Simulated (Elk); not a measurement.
Where the states of TbAg lie

```
CELL_PARAMETERS angstrom
3.62000 0.00000 0.00000
0.00000 3.62000 0.00000
0.00000 0.00000 3.62000
ATOMIC_POSITIONS crystal
Tb 0.50000 0.50000 0.50000
Ag 0.00000 0.00000 0.00000
```

The conventional cell has a = 3.620 Å, b = 3.620 Å, c = 3.620 Å, α = 90.00°, β = 90.00°, γ = 90.00°. Tb (atom 1) has 8 Ag at 3.14 Å as nearest neighbours. Ag (atom 2) has 8 Tb at 3.14 Å as nearest neighbours.

The geometry is COD entry 1509553, unchecked; take it as a test cell.

Where the f shell is localised, expect the real compound to differ from this run without U.

Runs of this kind can end on a higher state of the open shell or of the magnetic order, so this needn't be the ground state of the method.

No spin–orbit coupling, which matters for the heavy atoms here.

Method: Elk 11.2.3 with local patches, DFT, PBE, all-electron APW+lo, Dirac cores, scalar-relativistic bands.

The runs use a Γ-centred 8×8×8 k mesh, Fermi–Dirac smearing of 0.0272 eV, R·Kmax = 8 on the mean sphere radius, lmax = 10, spin-polarised from start moments Tb1 up, ending with a cell moment of 5.80 μB; no run of a second program bears this one out, and levels, gaps and moments can depend on Elk's basis and start.

States per eV and cell, averaged over 0.6 eV, from -6.7 to 6.4 eV, with energies (bin centres) from the Fermi level; empty bins are left out. The partial columns, the largest 3 alone, are parts inside the muffin-tin spheres by angular momentum, or the part between the spheres (interstitial), summed over atoms of an element and both spins.

```csv
E (eV),spin-up,spin-down,Tb f,Ag d,interstitial
-6.5,0.01,0.00,0.00,0.00,0.01
-5.9,0.16,0.08,0.00,0.10,0.08
-5.3,4.30,3.81,0.11,6.57,1.02
-4.8,4.14,4.58,0.20,7.52,0.74
-4.2,5.94,0.53,5.22,0.85,0.25
-3.6,6.79,0.24,6.36,0.21,0.26
-3.0,0.51,0.36,0.12,0.10,0.32
-2.4,0.56,0.58,0.03,0.15,0.44
-1.9,0.19,0.25,0.01,0.05,0.18
-1.3,0.32,0.20,0.02,0.04,0.24
-0.7,0.77,0.87,0.25,0.09,0.67
-0.1,0.64,4.22,3.62,0.10,0.58
0.5,1.25,7.25,6.56,0.13,0.85
1.0,0.50,2.54,1.35,0.11,0.71
1.6,0.96,0.49,0.03,0.07,0.53
2.2,0.79,0.85,0.04,0.07,0.56
2.8,0.84,0.81,0.04,0.07,0.53
3.3,0.85,0.90,0.05,0.10,0.53
3.9,1.16,0.61,0.03,0.12,0.49
4.5,0.39,1.18,0.03,0.11,0.42
5.1,0.14,0.63,0.01,0.04,0.20
5.7,0.79,0.17,0.02,0.03,0.25
6.2,0.78,0.45,0.03,0.03,0.32
```

Problem. Which of the resolved shells contributes most within 0.3 eV of the Fermi level?

Solution. Tb f, with 81 % of all states there; Tb d follows with 5 %.

Problem. Where is the centre of the filled Tb f states between -15 eV and the top of the filled states?

Solution. -3.29 eV from the Fermi level.

Cost: the Elk run behind this (2 atoms in its input) took 4.5 min on one thread (processor not recorded).
